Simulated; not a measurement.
Runs of the program on ZrO2. It takes space group C2/m (No. 12, monoclinic). The conventional cell has a = 13.270 Å, b = 3.986 Å, c = 7.057 Å, α = 90.00°, β = 107.11°, γ = 90.00°. Around Zr (site symmetry m) lie 5 O at 1.99 to 2.25 Å. Zr (site symmetry m) is surrounded by 5 O at 1.93 to 2.16 Å. O (site symmetry m) is surrounded by 3 Zr at 2.03 to 2.25 Å. O (site symmetry m) is surrounded by 3 Zr at 2.07 to 2.16 Å. O (site symmetry m) has 2 Zr at 1.93 to 1.99 Å as nearest neighbours. Around O (site symmetry m) lie 3 Zr at 2.10 to 2.29 Å. The cell comes from a database or a generator and needn't be the stable form of this composition.

```csv
task,level,cell,k mesh,cutoff (eV),gap on the mesh (eV),pressure (GPa),relaxed volume (Å³/atom),largest force (eV/Å)
single point,PBE,as given,12 × 12 × 7,420,4.42,2.5,-,0.09
relaxation of cell and atoms,BLYP+D3(BJ),relaxed,5 × 5 × 3,420,(b),0.0,(a),-
relaxation of cell and atoms,PBE,relaxed,7 × 7 × 4,420,(c),0.0,15.08,-
single point,PBE,as given,7 × 7 × 4,250,4.41,0.0,-,0.24
```

Alike in all rows: potentials or basis built-in PAW; no spin polarisation; smearing fermi-dirac 0.05 eV.

**Question.** Fill in the values left out.

**Answer.** (a) 14.99; (b) 4.49; (c) 4.38.

Caveats: odd divisions of the mesh miss points on the zone boundary, where band edges often lie, so the gap on the mesh can be too wide; the plane-wave basis is chosen anew once the cell has moved, so the energies of steps on either side of that aren't comparable (some runs); the PAW data sets come from PBE, with cores solved anew for the run's functional, which leaves a small shift of forces and pressure (some runs); the pressure holds a Pulay correction of +59.4 GPa for the finite cutoff (some runs); the cutoff lies under the one recommended for these potentials (some runs).

A k mesh can miss the band edges, and the runs leave out spin-orbit coupling on Zr.

Wall-clock times with 12 atoms in the input: PBE single point (2 runs), 4.6 to 38 s each on 4 threads of Arm Neoverse V2; BLYP+D3(BJ) cell relaxation, 74 s on 4 threads of Arm Neoverse N1; PBE cell relaxation, 89 s on 4 threads of Arm Neoverse V2. Launch command: `dft run input.yaml --threads 4 --pin off --max-ram 11264MiB --backend cpu --events-out ev --progress --plain --runs-dir out`. This isn't a like-for-like benchmark. The hosts were shared, so the times are rough. The program was a development build.
